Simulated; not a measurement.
# Sensitivity of the gradients in H5NO to the input

This input was run with an electronic-structure code:

```yaml
crystal:
  lattice:
    - [5.085411, 0.0, 0.0]
    - [0.0, 6.195992, 0.0]
    - [0.0, 0.0, 7.834534]
  atoms:
    - { symbol: H, position: [0.750836, 0.715712, 0.361681] }
    - { symbol: H, position: [0.742541, 0.699054, 0.563572] }
    - { symbol: H, position: [0.420552, 0.423032, 0.374295] }
    - { symbol: H, position: [0.759996, 0.303816, 0.593956] }
    - { symbol: H, position: [0.096192, 0.421874, 0.376064] }
    - { symbol: H, position: [0.749164, 0.284288, 0.861681] }
    - { symbol: H, position: [0.757459, 0.300946, 0.063572] }
    - { symbol: H, position: [0.403808, 0.578126, 0.876064] }
    - { symbol: H, position: [0.740004, 0.696184, 0.093956] }
    - { symbol: H, position: [0.079448, 0.576968, 0.874295] }
    - { symbol: H, position: [0.242541, 0.800946, 0.436428] }
    - { symbol: H, position: [0.250836, 0.784288, 0.638319] }
    - { symbol: H, position: [0.920552, 0.076968, 0.625705] }
    - { symbol: H, position: [0.259996, 0.196184, 0.406044] }
    - { symbol: H, position: [0.596192, 0.078126, 0.623936] }
    - { symbol: H, position: [0.249164, 0.215712, 0.138319] }
    - { symbol: H, position: [0.257459, 0.199054, 0.936428] }
    - { symbol: H, position: [0.579448, 0.923032, 0.125705] }
    - { symbol: H, position: [0.903808, 0.921874, 0.123936] }
    - { symbol: H, position: [0.240004, 0.803816, 0.906044] }
    - { symbol: "N", position: [0.741736, 0.83637, 0.163756] }
    - { symbol: "N", position: [0.758264, 0.16363, 0.663756] }
    - { symbol: "N", position: [0.241736, 0.66363, 0.836244] }
    - { symbol: "N", position: [0.258264, 0.33637, 0.336244] }
    - { symbol: O, position: [0.762099, 0.610067, 0.461574] }
    - { symbol: O, position: [0.737901, 0.389933, 0.961574] }
    - { symbol: O, position: [0.262099, 0.889933, 0.538426] }
    - { symbol: O, position: [0.237901, 0.110067, 0.038426] }
kpoints:
  mp_grid: { grid: [4, 4, 3] }
scf:
  occupations: { method: fermi_dirac, width: 0.02 }
  mixing: { algorithm: anderson, beta: 0.005, ndim: 1 }
  max_iter: 60
hamiltonian:
  xc: pbe
  pseudopotentials: { kind: paw }
output:
  forces: true
  stress: true
  populations: true
  efg:
    quadrupole_moments_barn: { H: 0.00285783, "N": 0.02044, O: -0.02558 }
    contact_densities: true
```

```sh
dft run input.yaml --threads 1 --pin off --max-ram 2560MiB --backend cpu --events-out ev --progress --plain --runs-dir out
```

It converged. Of its output the block on the nuclei alone is shown, without the SCF iterations, energies, forces and stress (one atom of each set):

```
--- PAW observables at the nuclei: V_zz in 10²¹ V/m², potentials from the cell's mean, atoms counted from 1 ---
  atom   1  H  V_zz =    +2.219583   η = 0.1774   by run symmetry: allowed   C_q = +0.1534 MHz
            electrostatic potential = -31.994855 V   contact ρ = 2.654737 e/Å³
  atom   2  H  V_zz =    +4.175283   η = 0.1015   by run symmetry: allowed   C_q = +0.2885 MHz
            electrostatic potential = -31.796710 V   contact ρ = 3.053545 e/Å³
  atom   3  H  V_zz =    +3.244498   η = 0.1147   by run symmetry: allowed   C_q = +0.2242 MHz
            electrostatic potential = -33.094716 V   contact ρ = 3.117962 e/Å³
  atom   4  H  V_zz =    +3.327757   η = 0.0943   by run symmetry: allowed   C_q = +0.2300 MHz
            electrostatic potential = -33.103878 V   contact ρ = 3.144565 e/Å³
  atom   5  H  V_zz =    +3.253632   η = 0.1151   by run symmetry: allowed   C_q = +0.2248 MHz
            electrostatic potential = -33.095163 V   contact ρ = 3.121365 e/Å³
  atom  21  N  V_zz =    -6.693653   η = 0.0196   by run symmetry: allowed   C_q = -3.3083 MHz
            electrostatic potential = -505.687758 V   contact ρ = 1411.848802 e/Å³
  atom  25  O  V_zz =   -13.714492   η = 0.9095   by run symmetry: allowed   C_q = +8.4827 MHz
            electrostatic potential = -613.650260 V   contact ρ = 2155.447765 e/Å³
```

Problem. Can these gradients be trusted, and how do they compare with a run on standard settings?

Solution. They agree with the standard run. Against the standard input the change is `scf.mixing`: not typed → {algorithm: anderson, beta: 0.005, ndim: 1}; `scf.max_iter`: not typed → 60. A site carries the number of its first atom; V_zz in 10²¹ V/m².

```json
{"site": "H1", "V_zz standard": "2.22", "η standard": "0.18", "V_zz here": "2.22", "η here": "0.18"}
{"site": "H2", "V_zz standard": "4.18", "η standard": "0.10", "V_zz here": "4.18", "η here": "0.10"}
{"site": "H3", "V_zz standard": "3.24", "η standard": "0.11", "V_zz here": "3.24", "η here": "0.11"}
{"site": "H4", "V_zz standard": "3.33", "η standard": "0.09", "V_zz here": "3.33", "η here": "0.09"}
{"site": "H5", "V_zz standard": "3.25", "η standard": "0.12", "V_zz here": "3.25", "η here": "0.12"}
{"site": "N", "V_zz standard": "-6.69", "η standard": "0.02", "V_zz here": "-6.69", "η here": "0.02"}
{"site": "O", "V_zz standard": "-13.71", "η standard": "0.91", "V_zz here": "-13.71", "η here": "0.91"}
```

All printed values agree. Density mixing stalled, and the program went over to minimising the free energy directly, which can end on another state. SCF iterations: 7 and 37. The changed input holds mixing far too weak, which doesn't reach the result here.

On the reference run: The largest force is 0.3 eV/Å, so the atoms aren't at the calculated equilibrium and relaxing them would move these values. The lattice is static: at room temperature NH₃ and water may turn and average the couplings of their hydrogen.

Run times: of two timed runs behind this (inputs of 28 atoms), the shorter took 40 s of wall time and the longer 2.3 min, on one thread of Arm Neoverse V1. The hosts were shared, so the times are rough. The program was a development build.
